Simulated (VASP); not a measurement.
# Al3GaN4 (Pm) in VASP: settings compared

One crystal, Al3GaN4, is run at these levels: PBE, PBEsol; tasks: single point.

All numbers are computed with VASP 6.6.1; they aren't measurements. Logs are shortened: lines on timing, memory, paths and dates and some standing lists are left out, and cuts for length are marked.

## 1. The cell of the first run

The structure is monoclinic, space group Pm (No. 6). Conventional cell: a = 5.038 Å, b = 3.125 Å, c = 5.411 Å, α = 90.00°, β = 90.04°, γ = 90.00°. Al (site symmetry m) is surrounded by 4 N at 1.87 to 1.90 Å. Around Al (site symmetry m) lie 4 N at 1.89 to 1.90 Å. Al (site symmetry m) has 4 N at 1.89 to 1.90 Å as nearest neighbours. Ga (site symmetry m) is surrounded by 4 N at 1.93 to 1.96 Å. N (site symmetry m) is surrounded by 3 Al at 1.89 Å and 1 Ga at 1.96 Å. N (site symmetry m) is surrounded by 4 Al at 1.90 Å. Around N (site symmetry m) lie 2 Al at 1.87 to 1.89 Å and 2 Ga at 1.93 Å. Around N (site symmetry m) lie 3 Al at 1.89 to 1.90 Å and 1 Ga at 1.95 Å.

The cell comes from a database or a generator and needn't be the stable form of this composition.

## 2. Single point, PBE (the database's cell and atoms)

Contents of INCAR:

```
PREC = Accurate
ENCUT = 520
EDIFF = 1E-6
ISMEAR = 0
SIGMA = 0.02
LREAL = False
LASPH = True
NELM = 100
ALGO = Fast
ISIF = 2
LWAVE = False
LCHARG = False
GGA = PE
NBANDS = 31
```

Contents of KPOINTS:

```
Automatic mesh
0
Gamma
  6 8 4
```

Contents of POSCAR:

```
Al3GaN4
1.0
    5.0376935905      0.0000000000      0.0000000000
    0.0000000000      3.1254377800      0.0000000000
   -0.0033559659      0.0000000000      5.4111720837
Al Ga N
3 1 4
Direct
    0.5000987300      0.5000000000      0.1672803900
    0.0007635700      0.5000000000      0.8349643100
    0.0008865500      0.0000000000      0.3315828000
    0.4997148900      0.0000000000      0.6661637400
    0.1101354300      0.0000000000      0.6662955400
    0.1225865200      0.5000000000      0.1671738600
    0.6259035500      0.5000000000      0.8412775200
    0.6235097600      0.0000000000      0.3252628400
```

Potentials or basis: VASP PAW PBE potentials, release 64 (Al, Ga_d, N).

Command:

```console
> cat potpaw_PBE.64/Al/POTCAR potpaw_PBE.64/Ga_d/POTCAR potpaw_PBE.64/N/POTCAR > POTCAR
> mpirun -np 1 vasp_std > vasp.out
```

OUTCAR:

```text
PREC = Accurate
   ENCUT = 520
   EDIFF = 1E-6
   ISMEAR = 0
   LREAL = False
   LASPH = True
   NELM = 100
   ISIF = 2
   GGA = PE

 ion  position               nearest neighbor table
   1  0.500  0.500  0.167-   7 1.87   8 1.89   8 1.89   6 1.90   2 3.09   3 3.09   3 3.09   3 3.10
                             3 3.10   2 3.10   4 3.12   4 3.12   4 3.13   4 3.13
   2  0.001  0.500  0.835-   7 1.89   5 1.89   5 1.89   6 1.90   1 3.09   4 3.10   4 3.10   1 3.10
                             4 3.11   4 3.11   3 3.11   3 3.11   3 3.14   3 3.14
   3  0.001  0.000  0.332-   5 1.89   6 1.90   6 1.90   8 1.90   1 3.09   1 3.09   4 3.10   1 3.10
                             1 3.10   4 3.11   2 3.11   2 3.11   2 3.14   2 3.14
   4  0.500  0.000  0.666-   7 1.93   7 1.93   8 1.95   5 1.96   3 3.10   2 3.10   2 3.10   2 3.11
                             2 3.11   3 3.11   1 3.12   1 3.12   1 3.13   1 3.13
   5  0.110  0.000  0.666-   2 1.89   2 1.89   3 1.89   4 1.96
   6  0.123  0.500  0.167-   2 1.90   3 1.90   3 1.90   1 1.90
   7  0.626  0.500  0.841-   1 1.87   2 1.89   4 1.93   4 1.93
   8  0.624  0.000  0.325-   1 1.89   1 1.89   3 1.90   4 1.95

  LATTYP: Found a simple monoclinic cell.
 ALAT       =     5.0376935905
 B/A-ratio  =     0.6204104565
 C/A-ratio  =     1.0741370088
 COS(beta)  =    -0.0006201919

  Lattice vectors:

 A1 = (   5.0376935905,   0.0000000000,   0.0000000000)
 A2 = (   0.0000000000,   3.1254377800,   0.0000000000)
 A3 = (  -0.0033559659,   0.0000000000,   5.4111720837)

Analysis of symmetry for initial positions (statically):
=====================================================================
 Subroutine PRICEL returns:
 Original cell was already a primitive cell.

 Routine SETGRP: Setting up the symmetry group for a
 simple monoclinic supercell.

 Subroutine GETGRP returns: Found  2 space group operations
 (whereof  2 operations were pure point group operations)
 out of a pool of  4 trial point group operations.

The static configuration has the point symmetry C_1h.

Analysis of symmetry for dynamics (positions and initial velocities):
=====================================================================
 Subroutine PRICEL returns:
 Original cell was already a primitive cell.

 Routine SETGRP: Setting up the symmetry group for a
 simple monoclinic supercell.

 Subroutine GETGRP returns: Found  2 space group operations
 (whereof  2 operations were pure point group operations)
 out of a pool of  4 trial point group operations.

The dynamic configuration has the point symmetry C_1h.

 Subroutine INISYM returns: Found  2 space group operations
 (whereof  2 operations are pure point group operations),
 and found     1 'primitive' translations

----------------------------------------------------------------------------------------

                                     Primitive cell

  volume of cell :      85.1989

  direct lattice vectors                    reciprocal lattice vectors
     5.037693590  0.000000000  0.000000000     0.198503538  0.000000000  0.000123110
     0.000000000  3.125437780  0.000000000     0.000000000  0.319955178  0.000000000
    -0.003355966  0.000000000  5.411172084     0.000000000  0.000000000  0.184802846

  length of vectors
     5.037693590  3.125437780  5.411173124     0.198503576  0.319955178  0.184802846

  position of ions in fractional coordinates (direct lattice)
     0.500098730  0.500000000  0.167280390
     0.000763570  0.500000000  0.834964310
     0.000886550  0.000000000  0.331582800
     0.499714890  0.000000000  0.666163740
     0.110135430  0.000000000  0.666295540
     0.122586520  0.500000000  0.167173860
     0.625903550  0.500000000  0.841277520
     0.623509760  0.000000000  0.325262840

  ion indices of the primitive-cell ions
   primitive index   ion index
                 1           1
                 2           2
                 3           3
                 4           4
                 5           5
                 6           6
                 7           7
                 8           8

----------------------------------------------------------------------------------------

 KPOINTS: Automatic mesh

Automatic generation of k-mesh.
 Grid dimensions read from file:
 generate k-points for:    6    8    4

 Generating k-lattice:

  Cartesian coordinates                     Fractional coordinates (reciprocal lattice)
     0.033083923  0.000000000  0.000020518     0.166666667  0.000000000  0.000000000
     0.000000000  0.039994397  0.000000000     0.000000000  0.125000000  0.000000000
     0.000000000  0.000000000  0.046200711     0.000000000  0.000000000  0.250000000

  Length of vectors
     0.033083929  0.039994397  0.046200711

  Shift w.r.t. Gamma in fractional coordinates (k-lattice)
     0.000000000  0.000000000  0.000000000

 Subroutine IBZKPT returns following result:
 ===========================================

 Found     70 irreducible k-points:

 Following reciprocal coordinates:
            Coordinates               Weight
  0.000000  0.000000  0.000000      1.000000
  0.166667  0.000000  0.000000      2.000000
  0.333333  0.000000  0.000000      2.000000
  0.500000  0.000000  0.000000      1.000000
  0.000000  0.125000  0.000000      2.000000
  0.166667  0.125000  0.000000      4.000000
[... 16 lines left out ...]
  0.333333  0.000000  0.250000      2.000000
  0.500000  0.000000  0.250000      2.000000
 [... further k-points ...]
   k-points           NKPTS =     70   k-points in BZ     NKDIM =     70   number of bands    NBANDS=     31
   number of dos      NEDOS =    301   number of ions     NIONS =      8
   total plane-waves  NPLWV =  38400
   dimension x,y,z NGX =    40 NGY =   24 NGZ =   40
   dimension x,y,z NGXF=    80 NGYF=   48 NGZF=   80
   ions per type =               3   1   4
   NGX,Y,Z   is equivalent  to a cutoff of  13.20, 12.77, 12.29 a.u.
   NGXF,Y,Z  is equivalent  to a cutoff of  26.40, 25.53, 24.58 a.u.
 SYSTEM =  unknown system
   PREC   = accura    normal or accurate (medium, high low for compatibility)
   ISTART =      0    job   : 0-new  1-cont  2-samecut
   ICHARG =      2    charge: 1-file 2-atom 10-const
   ISPIN  =      1    spin polarized calculation?
   LNONCOLLINEAR =      F non collinear calculations
   LSORBIT =      F    spin-orbit coupling
   LASPH  =      T    aspherical Exc in radial PAW
   ENCUT  =  520.0 eV  38.22 Ry    6.18 a.u.   9.37  5.81 10.06*2*pi/ulx,y,z
   NELM   =    100;   NELMIN=  2; NELMDL= -5     # of ELM steps
   EDIFF  = 0.1E-05   stopping-criterion for ELM
[... 8 lines left out ...]
   TEBEG  =    0.0;   TEEND  =   0.0 temperature during run
   PSTRESS=    0.0 pullay stress
   NELECT =      42.0000    total number of electrons
   NUPDOWN=      -1.0000    fix difference up-down
   EMIN   =  10.00;   EMAX   =-10.00  energy-range for DOS
   EFERMI =   0.00;   METHOD = LEGACY
   ISMEAR =     0;   SIGMA  =   0.02  broadening in eV -4-tet -1-fermi 0-gaus
   EFERMI_NEDOS =   21; number of points for ismear=-14 and -15
   IALGO  =     68    algorithm
   IMIX   =      4    mixing-type and parameters
     AMIX     =   0.40;   BMIX     =  1.00
     AMIX_MAG =   1.60;   BMIX_MAG =  1.00
  volume/ion in A,a.u.               =      10.65        71.87
  Fermi-wavevector in a.u.,A,eV,Ry     =   1.293242  2.443874 22.755417  1.672476
  Thomas-Fermi vector in A             =   2.424900
   LORBIT       =      0    0 simple, 1 ext, 2 COOP (PROOUT), +10 PAW based schemes
   GGA     = PE    functional components
   LHFCALC =     F    Hartree Fock is set to
   AEXX    =    0.0000 exact exchange contribution
   IVDW    =     0    specifies the selected vdW correction
   LEPSILON=     F    determine dielectric tensor
   LRPA    =     F    only Hartree local field effects (RPA)
 non-spin polarized calculation
 RMM-DIIS sequential band-by-band and
 Gauss-broadening in eV      SIGMA  =   0.02
  energy-cutoff  :      520.00
  volume of cell :       85.20
 maximum number of plane-waves:      2328
 NGX is ok and might be reduce to    40
   NGX = 19   NGY = 11   NGZ = 21

 number of electron      41.9999992 magnetization

 Free energy of the ion-electron system (eV)
  ---------------------------------------------------
  ext. energy  EPLUGINS =         0.00000000
  ---------------------------------------------------
  free energy    TOTEN  =       -56.76011853 eV

  energy without entropy =      -56.76011853  energy(sigma->0) =      -56.76011853

 E-fermi :   6.0345     XC(G=0): -11.1322

 val. band max:        5.9137756138   @ k =   0.0000   0.0000   0.0000
 cond. band min:       9.4987475325   @ k =   0.0000   0.0000   0.0000
 fundamental gap:      3.5849719187
 Fermi energy:         6.0344637389

 k-point     1 :       0.0000    0.0000    0.0000
  band No.  band energies     occupation
      1      -9.4580      2.00000
      2      -8.0826      2.00000
      3      -8.0404      2.00000
      4      -7.1314      2.00000
      5      -6.9295      2.00000
      6      -6.8424      2.00000
[... 23 lines left out ...]
     30      17.0022      0.00000
     31      17.4227      0.00000

 k-point     2 :       0.1667    0.0000    0.0000
  band No.  band energies     occupation
      1      -9.3608      2.00000
      2      -8.1135      2.00000
      3      -8.0335      2.00000
      4      -7.1938      2.00000
      5      -6.9298      2.00000
      6      -6.8452      2.00000
[... 23 lines left out ...]
     30      16.9913      0.00000
     31      17.4649      0.00000

 k-point     3 :       0.3333    0.0000    0.0000
  band No.  band energies     occupation
      1      -9.0914      2.00000
      2      -8.2816      2.00000
      3      -8.0120      2.00000
      4      -7.3104      2.00000
      5      -6.9302      2.00000
      6      -6.8509      2.00000
[... 23 lines left out ...]
     30      16.8985      0.00000
     31      17.4116      0.00000

 k-point     4 :       0.5000    0.0000    0.0000
  band No.  band energies     occupation
      1      -8.8157      2.00000
      2      -8.5264      2.00000
      3      -8.0024      2.00000
      4      -7.3531      2.00000
      5      -6.9304      2.00000
      6      -6.8541      2.00000
[... 23 lines left out ...]
     30      17.0821      0.00000
     31      17.3171      0.00000

 k-point     5 :       0.0000    0.1250    0.0000
  band No.  band energies     occupation
      1      -9.3193      2.00000
      2      -8.0623      2.00000
      3      -7.9893      2.00000
      4      -7.1235      2.00000
      5      -6.8721      2.00000
      6      -6.8321      2.00000
[... 23 lines left out ...]
     30      16.6754      0.00000
     31      17.4214      0.00000
[... 542 lines left out ...]
     30      16.9772      0.00000
     31      17.3908      0.00000

 k-point    22 :       0.1667    0.0000    0.2500
  band No.  band energies     occupation
      1      -9.1831      2.00000
      2      -8.2401      2.00000
      3      -8.0148      2.00000
      4      -7.3317      2.00000
      5      -6.9300      2.00000
      6      -6.8453      2.00000
[... 23 lines left out ...]
     30      16.9723      0.00000
     31      17.2253      0.00000

 k-point    23 :       0.3333    0.0000    0.2500
  band No.  band energies     occupation
      1      -8.9323      2.00000
      2      -8.1973      2.00000
      3      -8.1102      2.00000
      4      -7.4293      2.00000
      5      -6.9304      2.00000
      6      -6.8428      2.00000
[... 23 lines left out ...]
     30      16.8293      0.00000
     31      17.1506      0.00000

 k-point    24 :       0.5000    0.0000    0.2500
  band No.  band energies     occupation
      1      -8.6964      2.00000
      2      -8.3786      2.00000
      3      -8.0550      2.00000
      4      -7.4991      2.00000
      5      -6.9306      2.00000
      6      -6.8443      2.00000
[... 23 lines left out ...]
     30      16.7719      0.00000
     31      17.4631      0.00000

 [... further k-points ...]

------------------------ aborting loop because EDIFF is reached ----------------------------------------

  FORCE on cell =-STRESS in cart. coord.  units (eV):
  Direction    XX          YY          ZZ          XY          YZ          ZX
  --------------------------------------------------------------------------------------
  -------------------------------------------------------------------------------------
  Total        2.6011235      2.5632615      2.5629759      0.0000000      0.0000000     -0.0090250
  in kB       48.9144992     48.2024979     48.1971263      0.0000000      0.0000000     -0.1697165
  external PRESSURE =      48.4380411 kB  Pullay stress =       0.0000000 kB

 VOLUME and BASIS-vectors are now :
 -----------------------------------------------------------------------------
  energy-cutoff  :      520.00
  volume of cell :       85.20
      direct lattice vectors                 reciprocal lattice vectors
     5.037693590  0.000000000  0.000000000     0.198503538  0.000000000  0.000123110
     0.000000000  3.125437780  0.000000000     0.000000000  0.319955178  0.000000000
    -0.003355966  0.000000000  5.411172084     0.000000000  0.000000000  0.184802846

 POSITION                                       TOTAL-FORCE (eV/Angst)
 -----------------------------------------------------------------------------------
      2.51878      1.56272      0.90518        -0.001796      0.000000      0.010026
      0.00104      1.56272      4.51814         0.021173      0.000000      0.017667
      0.00335      0.00000      1.79425         0.017073      0.000000     -0.017771
      2.51517      0.00000      3.60473        -0.018415      0.000000     -0.002872
      0.55259      0.00000      3.60544        -0.023921      0.000000     -0.005271
      0.61699      1.56272      0.90461         0.007143      0.000000      0.004348
      3.15029      1.56272      4.55230        -0.004529      0.000000      0.008010
      3.13996      0.00000      1.76005         0.003271      0.000000     -0.014138
 -----------------------------------------------------------------------------------
    total drift:                               -0.000783      0.000000     -0.001371

  FREE ENERGIE OF THE ION-ELECTRON SYSTEM (eV)
  ---------------------------------------------------
  free  energy   TOTEN  =       -56.7601185253 eV

  energy  without entropy=      -56.7601185253  energy(sigma->0) =      -56.76011853
```

Wall time 82 s (1 thread of Intel Xeon 6975P-C (Granite Rapids), shared host); peak memory 0.3 GiB.

Results:

- Free energy: -56.7601 eV
- Pressure: 4.8 GPa
- Largest force: 0.028 eV/Å
- Band gap on the k mesh: 3.58 eV, direct

Forces in eV/Å, atoms in the order of the input:
```
Al  -0.002  0.000  0.010
Al   0.021  0.000  0.018
Al   0.017  0.000 -0.018
Ga  -0.018  0.000 -0.003
N   -0.024  0.000 -0.005
N    0.007  0.000  0.004
N   -0.005  0.000  0.008
N    0.003  0.000 -0.014
```

Levels at points of the mesh, in eV from the valence-band top:
| k point | band 18 | band 19 | band 20 | band 21 | band 22 | band 23 | band 24 | band 25 |
| --- | --- | --- | --- | --- | --- | --- | --- | --- |
| (0.00, 0.00, 0.00) | -0.73 | -0.09 | 0.00 | 0.00 | 3.58 | 5.57 | 6.01 | 6.08 |
| (0.50, 0.00, 0.00) | -0.66 | -0.66 | -0.32 | -0.26 | 4.93 | 5.32 | 5.75 | 6.16 |
| (0.00, 0.50, 0.00) | -1.88 | -1.81 | -1.55 | -1.48 | 5.77 | 5.78 | 7.68 | 7.76 |
| (0.50, 0.50, 0.00) | -1.19 | -1.17 | -1.15 | -0.87 | 6.22 | 6.59 | 6.59 | 6.61 |
| (0.00, 0.00, 0.50) | -0.56 | -0.55 | -0.40 | -0.19 | 5.57 | 5.88 | 7.06 | 7.48 |
| (0.50, 0.00, 0.50) | -1.20 | -1.15 | -1.13 | -0.72 | 5.95 | 6.25 | 6.42 | 6.55 |
| (0.00, 0.50, 0.50) | -1.92 | -1.83 | -0.78 | -0.63 | 5.30 | 5.70 | 5.88 | 6.01 |
| (0.50, 0.50, 0.50) | -1.51 | -1.43 | -1.40 | -1.16 | 4.79 | 5.21 | 5.25 | 5.30 |

A k mesh can miss the band edges.

[end of part 1 of 2]
